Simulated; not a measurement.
# Ti2Ga: enthalpy against pressure

Ti2Ga, P6_3/mmc, a = 4.502 Å, c = 5.456 Å. The structure is a COD entry; whether it is the stable form wasn't checked. The program: r2SCAN, PAW, 500 eV, Γ-centred 12×12×8 mesh on 6 atoms, Gaussian smearing 0.10 eV; no spin polarisation. Cell and atoms are relaxed at each pressure, and no other structure is tried, so the rows at high pressure may lie past a change of phase. y is the enthalpy over the state at zero pressure; there V0 = 15.958 Å³/atom. The pressures are the targets, met within 0.02 GPa.

| P (GPa) | y (eV/atom) |
| --- | --- |
| -3.0 | -0.3024 |
| 0.0 | 0.0000 |
| 3.0 | 0.2954 |
| 8.0 | 0.7741 |
| 15.0 | 1.4198 |
| 30.0 | ? |
| 60.0 | 5.1169 |

Fit y = c1 P + c2 P² + c3 P³ to the other rows, say what c1 and c2 mean, and predict the missing value.

Least squares on the rows shown. y = 0.099554 P − 0.00035744 P² + 1.9927×10⁻⁶ P³. Since dH/dP = V, c1 is V0: 0.099554 eV/GPa × 160.2 = 15.949 Å³ against 15.958; c2 = −V0/(2B0) gives B0 = 139 GPa, where a Birch–Murnaghan fit to the volumes of the same runs (not shown) gives 128 GPa: a cubic over this range folds the higher terms into c2. Above P = −c2/(3 c3) = 60 GPa the cubic's slope, the volume, would rise with pressure, so the form fails there. At P = 30.0 the fit asked for gives 2.7187 eV/atom. The run gave 2.7271 eV/atom, so the fit is 0.0084 eV/atom too low, 0.16 % of the span of the series, against an rms of 0.0003 eV/atom on the fitted rows. With a term in P⁴ added, a fit to the same known rows predicts 2.7306 eV/atom, a smaller miss on the other side.

Cost: 7 of the runs behind this (inputs of 6 atoms) took 2 to 3.7 min of wall time each (median 2.8 min), on one thread of Intel Xeon 6975P-C (Granite Rapids) or Intel Xeon Platinum 8259CL (Skylake/Cascade Lake). Among them: r2SCAN cell relaxation, 2 min. Launch command: `dft run input.yaml --threads 1 --pin off --max-ram 2560MiB --backend cpu --events-out ev --progress --plain --runs-dir out`. The hosts were shared, and the program was a development build.
